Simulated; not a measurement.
## TlBiSe2: equation of state with LDA

Crystal: TlBiSe2.

```
Bi Tl Se
1.0
     2.14116    1.23620    7.58498
    -2.14116    1.23620    7.58498
     0.00000   -2.47240    7.58498
Bi Tl Se
1 1 2
Direct
  0.00000 0.00000 0.00000
  0.50000 0.50000 0.50000
  0.26120 0.26120 0.26120
  0.73880 0.73880 0.73880
```

The cell comes from a database or a generator and needn't be the stable form of this composition.

```json
{
  "Program": "unnamed code",
  "Task": "equation of state",
  "Functional": "LDA",
  "Potentials or basis": "built-in PAW",
  "Cutoff": "420 eV",
  "Density cutoff": "1680 eV",
  "k mesh": "7 × 7 × 7",
  "Occupations": "fermi-dirac, width 0.05 eV",
  "Spin": "no spin polarisation"
}
```

The equilibrium volume is 28.24 Å³/atom (rough: see the caveat) and the bulk modulus at fixed shape and positions is 56 GPa (rough).

Energy against volume, from the lowest point:
```csv
volume (Å³/atom),energy (meV/atom)
28.308,0.00
28.911,2.60
29.513,9.11
30.115,19.10
30.717,32.16
31.320,47.96
31.922,66.19
```

All runs of the series together: 49 s on 2 threads of Intel(R) Xeon(R) Platinum 8375C CPU @ 2.90GHz (Ice Lake), on a shared host.

Caveat: the minimum lies near or beyond the end of the volumes run; the cell was scaled at fixed shape and fractional positions, which overstates the stiffness of a crystal with free parameters, most of all of layers and chains.
